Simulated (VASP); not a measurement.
# InAs (P6_3mc) in VASP: a series of runs, part 2 of 3

VASP 6.6.1. Earlier steps stand in the parts before.

**3. Band structure, revPBE**

File POSCAR:

```
InAs
1.0
    4.3113997005      0.0000000000      0.0000000000
   -2.1556998503      3.7337816665      0.0000000000
    0.0000000000      0.0000000000      7.0887855800
In As
2 2
Direct
    0.3333333333      0.6666666667      0.0005881400
    0.6666666667      0.3333333333      0.5005881400
    0.3333333333      0.6666666667      0.3749118600
    0.6666666667      0.3333333333      0.8749118600
```

File INCAR.step1:

```
PREC = Accurate
ENCUT = 520
EDIFF = 1E-6
ISMEAR = -1
SIGMA = 0.05
LREAL = False
LASPH = True
NELM = 60
ALGO = Normal
ISIF = 2
LWAVE = False
LCHARG = True
GGA = RE
NBANDS = 26
```

File KPOINTS.step1:

```
regular mesh
0
Gamma
  7 7 4
```

File INCAR.step2:

```
PREC = Accurate
ENCUT = 520
EDIFF = 1E-6
ISMEAR = 0
SIGMA = 0.05
LREAL = False
LASPH = True
NELM = 60
ALGO = Normal
ISIF = 2
LWAVE = False
LCHARG = False
GGA = RE
NBANDS = 26
ICHARG = 11
```

File KPOINTS.step2:

```
path GMKGALHA,LM,KH
15
line-mode
reciprocal
 0.0000000000  0.0000000000  0.0000000000  G
 0.5000000000  0.0000000000  0.0000000000  M

 0.5000000000  0.0000000000  0.0000000000  M
 0.3333333333  0.3333333333  0.0000000000  K

 0.3333333333  0.3333333333  0.0000000000  K
 0.0000000000  0.0000000000  0.0000000000  G

 0.0000000000  0.0000000000  0.0000000000  G
 0.0000000000  0.0000000000  0.5000000000  A

 0.0000000000  0.0000000000  0.5000000000  A
 0.5000000000  0.0000000000  0.5000000000  L

 0.5000000000  0.0000000000  0.5000000000  L
 0.3333333333  0.3333333333  0.5000000000  H

 0.3333333333  0.3333333333  0.5000000000  H
 0.0000000000  0.0000000000  0.5000000000  A

 0.5000000000  0.0000000000  0.5000000000  L
 0.5000000000  0.0000000000  0.0000000000  M

 0.3333333333  0.3333333333  0.0000000000  K
 0.3333333333  0.3333333333  0.5000000000  H
```

Potentials or basis: VASP PAW PBE potentials, release 64 (In_d, As).

On the command line:

```
cat potpaw_PBE.64/In_d/POTCAR potpaw_PBE.64/As/POTCAR > POTCAR
cp INCAR.step1 INCAR
cp KPOINTS.step1 KPOINTS
mpirun -np 1 vasp_std > vasp.out
cp INCAR.step2 INCAR
cp KPOINTS.step2 KPOINTS
mpirun -np 1 vasp_std > vasp.out
```

Hardware: 1 thread of Intel Xeon Platinum 8175M at 2.50GHz (Skylake/Cascade Lake), shared host.

The run converged. Its results:

```yaml
Band_gap_along_the_path: none (metal or under the smearing width)
```

Levels at the corners of the path, in eV from the Fermi level:
```tsv
point	band 15	band 16	band 17	band 18	band 19	band 20	band 21	band 22
Γ	-1.03	-0.29	-0.11	-0.02	-0.02	0.72	3.75	3.75
M	-3.36	-2.26	-1.89	-1.01	1.67	2.06	3.65	4.62
M	-3.36	-2.26	-1.89	-1.01	1.67	2.06	3.65	4.62
K	-3.69	-2.47	-2.47	-2.25	2.62	4.01	4.01	5.90
K	-3.69	-2.47	-2.47	-2.25	2.62	4.01	4.01	5.90
Γ	-1.03	-0.29	-0.11	-0.02	-0.02	0.72	3.75	3.75
Γ	-1.03	-0.29	-0.11	-0.02	-0.02	0.72	3.75	3.75
A	-0.58	-0.58	-0.58	-0.58	1.25	1.25	4.38	4.38
A	-0.58	-0.58	-0.58	-0.58	1.25	1.25	4.38	4.38
L	-1.82	-1.82	-1.72	-1.72	1.43	1.43	3.16	3.16
L	-1.82	-1.82	-1.72	-1.72	1.43	1.43	3.16	3.16
H	-3.09	-3.09	-1.45	-1.45	2.12	2.12	4.63	4.63
H	-3.09	-3.09	-1.45	-1.45	2.12	2.12	4.63	4.63
A	-0.58	-0.58	-0.58	-0.58	1.25	1.25	4.38	4.38
L	-1.82	-1.82	-1.72	-1.72	1.43	1.43	3.16	3.16
M	-3.36	-2.26	-1.89	-1.01	1.67	2.06	3.65	4.62
K	-3.69	-2.47	-2.47	-2.25	2.62	4.01	4.01	5.90
H	-3.09	-3.09	-1.45	-1.45	2.12	2.12	4.63	4.63
```

Caveat: the log is that of the step along the path at fixed density, whose energy, stress, charges and moments have no meaning; the PAW data sets were made with another functional, which shifts forces and pressure a little; spin-orbit coupling is left out, which moves the levels of the heavy elements; this crystal is a semiconductor, whose small gap the functional closes, so the metal is an error of the method.

**4. Band structure, BLYP**

POSCAR is that of step 3.

File INCAR.step1:

```
AGGAC = 1.0
AGGAX = 1.0
ALDAC = 0.0
ALDAX = 1.0
ALGO = Fast
EDIFF = 1E-6
ENCUT = 520
GGA = B5
ISIF = 2
ISMEAR = -1
LASPH = True
LCHARG = True
LREAL = False
LWAVE = False
NBANDS = 26
NELM = 60
PREC = Accurate
SIGMA = 0.05
```

File KPOINTS.step1:

```
k-points
0
Gamma
  7 7 4
```

File INCAR.step2:

```
AGGAC = 1.0
AGGAX = 1.0
ALDAC = 0.0
ALDAX = 1.0
ALGO = Fast
EDIFF = 1E-6
ENCUT = 520
GGA = B5
ICHARG = 11
ISIF = 2
ISMEAR = 0
LASPH = True
LCHARG = False
LREAL = False
LWAVE = False
NBANDS = 26
NELM = 60
PREC = Accurate
SIGMA = 0.05
```

KPOINTS.step2: that of step 3 with these lines changed.

```diff
@@ -1,3 +1,3 @@
 path GMKGALHA,LM,KH
-15
+20
 line-mode
```

Potentials or basis: VASP PAW PBE potentials, release 64 (In_d, As).

On the command line:

```
cat potpaw_PBE.64/In_d/POTCAR potpaw_PBE.64/As/POTCAR > POTCAR
cp INCAR.step1 INCAR
cp KPOINTS.step1 KPOINTS
mpirun -np 1 vasp_std > vasp.out
cp INCAR.step2 INCAR
cp KPOINTS.step2 KPOINTS
mpirun -np 1 vasp_std > vasp.out
```

OUTCAR:

```text
EDIFF = 1E-6
   ENCUT = 520
   GGA = B5
   ICHARG = 11
   ISIF = 2
   ISMEAR = 0
   LASPH = True
   LREAL = False
   NELM = 60
   PREC = Accurate

 ion  position               nearest neighbor table
   1  0.333  0.667  0.001-   4 2.64   4 2.64   4 2.64   3 2.65
   2  0.667  0.333  0.501-   3 2.64   3 2.64   3 2.64   4 2.65
   3  0.333  0.667  0.375-   2 2.64   2 2.64   2 2.64   1 2.65
   4  0.667  0.333  0.875-   1 2.64   1 2.64   1 2.64   2 2.65

  LATTYP: Found a hexagonal cell.
[... 890 lines left out ...]
  FORCE on cell =-STRESS in cart. coord.  units (eV):
  Direction    XX          YY          ZZ          XY          YZ          ZX
  --------------------------------------------------------------------------------------
  -------------------------------------------------------------------------------------
  Total        5.5927051      5.5927051      3.6125662     -0.0000000     -0.0000000      0.0000000
  in kB       78.5223803     78.5223803     50.7209467     -0.0000000     -0.0000000      0.0000000
  external PRESSURE =      69.2552358 kB  Pullay stress =       0.0000000 kB

 VOLUME and BASIS-vectors are now :
 -----------------------------------------------------------------------------
  energy-cutoff  :      520.00
  volume of cell :      114.11
      direct lattice vectors                 reciprocal lattice vectors
     4.311399700  0.000000000  0.000000000     0.231943236  0.133912490  0.000000000
    -2.155699850  3.733781667  0.000000000     0.000000000  0.267824980  0.000000000
     0.000000000  0.000000000  7.088785580     0.000000000  0.000000000  0.141067887

 POSITION                                       TOTAL-FORCE (eV/Angst)
 -----------------------------------------------------------------------------------
     -0.00000      2.48919      0.00417        -0.000000      0.000000      0.253230
      2.15570      1.24459      3.54856         0.000000     -0.000000      0.253230
     -0.00000      2.48919      2.65767         0.000000      0.000000     -0.253230
      2.15570      1.24459      6.20206         0.000000      0.000000     -0.253230
 -----------------------------------------------------------------------------------
    total drift:                               -0.000000      0.000000     -0.100133

  FREE ENERGIE OF THE ION-ELECTRON SYSTEM (eV)
  ---------------------------------------------------
  free  energy   TOTEN  =       -11.6969044828 eV

  energy  without entropy=      -11.6948275930  energy(sigma->0) =      -11.69586604
```

OSZICAR.step1:

```text
N       E                     dE             d eps       ncg     rms          rms(c)
DAV:   1     0.307137849029E+03    0.30714E+03   -0.16565E+04  1248   0.153E+03
DAV:   2     0.173503503687E+02   -0.28979E+03   -0.28071E+03  1264   0.374E+02
DAV:   3    -0.124041647123E+02   -0.29755E+02   -0.29451E+02  1612   0.135E+02
DAV:   4    -0.135340226208E+02   -0.11299E+01   -0.11265E+01  1452   0.279E+01
DAV:   5    -0.135824978881E+02   -0.48475E-01   -0.48467E-01  2006   0.542E+00    0.637E+00
RMM:   6    -0.128950008557E+02    0.68750E+00   -0.10025E+00  1462   0.765E+00    0.325E+00
RMM:   7    -0.128471843089E+02    0.47817E-01   -0.57886E-01  1413   0.326E+00    0.104E+00
RMM:   8    -0.128402811746E+02    0.69031E-02   -0.52856E-02  1635   0.277E+00    0.251E-01
RMM:   9    -0.128417966450E+02   -0.15155E-02   -0.19319E-02  1778   0.105E+00    0.244E-01
RMM:  10    -0.128422504296E+02   -0.45378E-03   -0.50255E-03  1950   0.572E-01    0.323E-01
RMM:  11    -0.128424480070E+02   -0.19758E-03   -0.93836E-04  2000   0.195E-01    0.554E-01
RMM:  12    -0.128425549647E+02   -0.10696E-03   -0.93438E-04  1605   0.225E-01    0.158E-01
RMM:  13    -0.128425018170E+02    0.53148E-04   -0.10305E-04  1587   0.107E-01    0.123E-01
RMM:  14    -0.128424868735E+02    0.14943E-04   -0.44415E-05  1888   0.434E-02    0.918E-02
RMM:  15    -0.128424804607E+02    0.64129E-05   -0.11277E-05  1690   0.222E-02    0.761E-02
RMM:  16    -0.128424692757E+02    0.11185E-04   -0.12378E-05  1463   0.351E-02    0.696E-02
RMM:  17    -0.128424661143E+02    0.31614E-05   -0.23865E-05  1580   0.451E-02    0.439E-02
RMM:  18    -0.128424669785E+02   -0.86416E-06   -0.28442E-06  1129   0.131E-02
   1 F= -.12842467E+02 E0= -.12841862E+02  d E =-.120926E-02
```

Results:

- Band gap along the path: none (metal or under the smearing width)

Levels at the corners of the path, in eV from the Fermi level:
```tsv
point	band 14	band 15	band 16	band 17	band 18	band 19	band 20	band 21	band 22	band 23
Γ	-1.02	-1.02	-0.47	-0.12	-0.02	-0.02	0.64	3.72	3.72	4.01
M	-5.04	-3.33	-2.25	-1.87	-1.01	1.66	1.98	3.67	4.64	5.22
M	-5.04	-3.33	-2.25	-1.87	-1.01	1.66	1.98	3.67	4.64	5.22
K	-5.39	-3.66	-2.45	-2.45	-2.23	2.67	3.91	3.91	5.80	5.80
K	-5.39	-3.66	-2.45	-2.45	-2.23	2.67	3.91	3.91	5.80	5.80
Γ	-1.02	-1.02	-0.47	-0.12	-0.02	-0.02	0.64	3.72	3.72	4.01
Γ	-1.02	-1.02	-0.47	-0.12	-0.02	-0.02	0.64	3.72	3.72	4.01
A	-3.76	-0.58	-0.58	-0.58	-0.58	1.16	1.16	4.37	4.37	4.37
A	-3.76	-0.58	-0.58	-0.58	-0.58	1.16	1.16	4.37	4.37	4.37
L	-5.70	-1.81	-1.81	-1.71	-1.71	1.38	1.38	3.20	3.20	6.41
L	-5.70	-1.81	-1.81	-1.71	-1.71	1.38	1.38	3.20	3.20	6.41
H	-5.70	-3.07	-3.07	-1.45	-1.45	2.09	2.09	4.66	4.66	5.44
H	-5.70	-3.07	-3.07	-1.45	-1.45	2.09	2.09	4.66	4.66	5.44
A	-3.76	-0.58	-0.58	-0.58	-0.58	1.16	1.16	4.37	4.37	4.37
L	-5.70	-1.81	-1.81	-1.71	-1.71	1.38	1.38	3.20	3.20	6.41
M	-5.04	-3.33	-2.25	-1.87	-1.01	1.66	1.98	3.67	4.64	5.22
K	-5.39	-3.66	-2.45	-2.45	-2.23	2.67	3.91	3.91	5.80	5.80
H	-5.70	-3.07	-3.07	-1.45	-1.45	2.09	2.09	4.66	4.66	5.44
```

Caveat: the log is that of the step along the path at fixed density, whose energy, stress, charges and moments have no meaning; the PAW data sets were made with another functional, which shifts forces and pressure a little; spin-orbit coupling is left out, which moves the levels of the heavy elements; this crystal is a semiconductor, whose small gap the functional closes, so the metal is an error of the method.

[end of part 2 of 3]
